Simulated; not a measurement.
# ZrPt3: other elements on the same sites

One table from this session's results is given with a row withheld; the runs are named, their logs left out.

Computed with an electronic-structure code (DFT PBEsol, scalar-relativistic, plane waves, PAW, unless a step's input says otherwise).

1 further run of the same task is left out (set aside as unsound or not needed). Runs told in other sessions of the task aren't counted.

**The starting structure**

Symmetry: Pm-3m, No. 221, cubic system. The conventional cell has a = 3.997 Å, b = 3.997 Å, c = 3.997 Å, α = 90.00°, β = 90.00°, γ = 90.00°. Zr (site symmetry m-3m) has 12 Pt at 2.83 Å in its first shell of neighbours. Around Pt (site symmetry 4/mmm) lie 4 Zr at 2.83 Å and 8 Pt at 2.83 Å.

As a file:

```
Zr Pt
1.0
     3.99702    0.00000    0.00000
     0.00000    3.99702    0.00000
     0.00000    0.00000    3.99702
Zr Pt
1 3
Direct
  0.00000 0.00000 0.00000
  0.00000 0.50000 0.50000
  0.50000 0.00000 0.50000
  0.50000 0.50000 0.00000
```

It is the result of an earlier relaxation at this level (volume 15.96 Å³/atom; gap on the mesh: none (metal)).

The first run:

input.yaml

```yaml
crystal:
  lattice:
    - [3.8275742887, 0.0, 0.0]
    - [0.0, 3.8275742887, 0.0]
    - [0.0, 0.0, 3.8275742887]
  atoms:
    - { symbol: Sn, position: [0.0, 0.0, 0.0] }
    - { symbol: Pt, position: [0.0, 0.5, 0.5] }
    - { symbol: Pt, position: [0.5, 0.0, 0.5] }
    - { symbol: Pt, position: [0.5, 0.5, 0.0] }
basis:
  ecutwfc: 420
kpoints:
  mp_grid: { grid: [6, 6, 6] }
hamiltonian:
  xc: pbesol
scf:
  occupations: { method: gaussian, width: 0.1 }
output:
  forces: true
  stress: true
  eigenvalues: true
```

The run is started by

```console
$ dft run input.yaml --threads 1 --pin off --max-ram 2560MiB --backend cpu --events-out ev --progress --plain --runs-dir out
```

Steps of the session up to this table: A first look at the start (SnPt3); A loose first relaxation (SnPt3); Full relaxation (SnPt3); A first look at the start (TiPt3); The relaxation (TiPt3).

One table of the session follows, with a row left open; its other results are not shown here.

Lengths are those of the vectors of the cell that was run:

```
            swap  volume (Å³/atom)  a (Å)  b (Å)  c (Å)  ΔH_f (eV/atom)
            none             15.96  3.997  3.997  3.997          -1.055
Pt → Pd, Zr → Hf                 ?      ?      ?      ?               ?
         Zr → Ru             14.59  3.879  3.879  3.879           0.063
         Zr → Sn             16.08  4.006  4.006  4.006          -0.394
         Zr → Ti             14.82  3.899  3.899  3.899          -0.883
```

Estimate the missing values for Pt → Pd, Zr → Hf.

The run gave: volume (Å³/atom): 15.48; a (Å): 3.956; b (Å): 3.956; c (Å): 3.956; ΔH_f (eV/atom): -0.887. In the column «volume (Å³/atom)» it lies between Zr → Ti (14.82) and none (15.96).

Lengths are those of the computed cell. ΔH_f is taken against the elements in their standard states, computed with the same functional; temperature and zero-point motion are left out. Rows of earlier swaps come from the sessions before.

Wall times with 4 atoms in the input: PBEsol single point (2 runs), 2.1 s each; PBEsol cell relaxation (6 runs), 9.6 to 44 s each. They ran on one thread of Arm Neoverse V1 or Arm Neoverse V2. Each time covers all that its run computed. The hosts were shared with other jobs. The program was a development build.
